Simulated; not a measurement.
Calculated 17O NMR of the central transition for Be₄Si₂H₂O₉

Cell: a COD entry, ions relaxed with PBE at fixed cell.

```cif
data_Be4Si2H2O9
_symmetry_space_group_name_H-M 'Cmc2_1'
_symmetry_Int_Tables_number 36
_cell_length_a 8.7135
_cell_length_b 15.2680
_cell_length_c 4.5683
_cell_angle_alpha 90.000
_cell_angle_beta 90.000
_cell_angle_gamma 90.000
loop_
_atom_site_label
_atom_site_type_symbol
_atom_site_symmetry_multiplicity
_atom_site_Wyckoff_symbol
_atom_site_fract_x
_atom_site_fract_y
_atom_site_fract_z
Be1 Be 8 b 0.8285 0.0535 0.8443
Be5 Be 8 b 0.6730 0.2209 0.8495
Si Si 8 b 0.6747 0.1136 0.3481
H13 H 4 a 0.5000 0.6984 0.5682
H15 H 4 a 0.5000 0.3651 0.5560
O17 O 8 b 0.7081 0.1242 0.9972
O21 O 8 b 0.7938 0.0428 0.4936
O25 O 8 b 0.7049 0.2098 0.4988
O29 O 4 a 0.5000 0.0818 0.4139
O31 O 4 a 0.5000 0.2583 0.9110
O33 O 4 a 0.5000 0.5914 0.8998
```

One atom of each set is listed; the run and its k-mesh use a cell of 34 atoms with edges of 8.79, 8.79, 4.57 Å.

Level of theory: DFT, PBE, plane waves and PAW, scalar-relativistic, 420 eV cutoff, Γ-centred 3×3×5 k-points, Fermi–Dirac smearing 0.02 eV.

17O has I = 5/2 and Q = -25.58 mb (Pyykkö 2018); at 28.2 T its Larmor frequency is ν₀ = 162.8 MHz. Only the quadrupole interaction is simulated: positions count from each site's isotropic chemical shift, and J coupling is left out, as are shift anisotropy and dipolar coupling, which fast spinning averages.

Task: Simulate the second-order pattern (fast magic-angle spinning, Gaussian broadening 0.04 kHz) of site O25 (2 Be at 1.63–1.65 Å, 1 Si at 1.64 Å).

Result: The calculation gives C_Q = 3.79 MHz and η = 0.75, so ν_Q = 0.569 MHz and the centre of gravity lies at -3.86 ppm (-0.629 kHz).

(offset (kHz), height): (-1.532, 0), (-1.490, 0), (-1.449, 4), (-1.408, 8), (-1.366, 8), (-1.325, 9), (-1.284, 16), (-1.242, 20), (-1.201, 21), (-1.159, 21), (-1.118, 22), (-1.077, 23), (-1.035, 25), (-0.994, 26), (-0.953, 28), (-0.911, 30), (-0.870, 33), (-0.829, 40), (-0.787, 79), (-0.746, 100), (-0.704, 80), (-0.663, 74), (-0.622, 79), (-0.580, 89), (-0.539, 72), (-0.498, 59), (-0.456, 52), (-0.415, 48), (-0.373, 44), (-0.332, 41), (-0.291, 39), (-0.249, 37), (-0.208, 35), (-0.167, 33), (-0.125, 32), (-0.084, 31), (-0.043, 27), (-0.001, 9), (0.040, 0), (0.082, 0)

At O25 V_zz stands upright on the plane through its three neighbours (within 2°).

Run time: a run of the calculation behind this (34 atoms in its input) took 2.6 min of wall time on one thread of Intel Xeon Platinum 8488C (Sapphire Rapids). Command: `dft run input.yaml --threads 1 --pin off --max-ram 3072MiB --backend cpu --events-out ev --progress --plain --runs-dir out`. The host was shared with other jobs. The program was a development build.
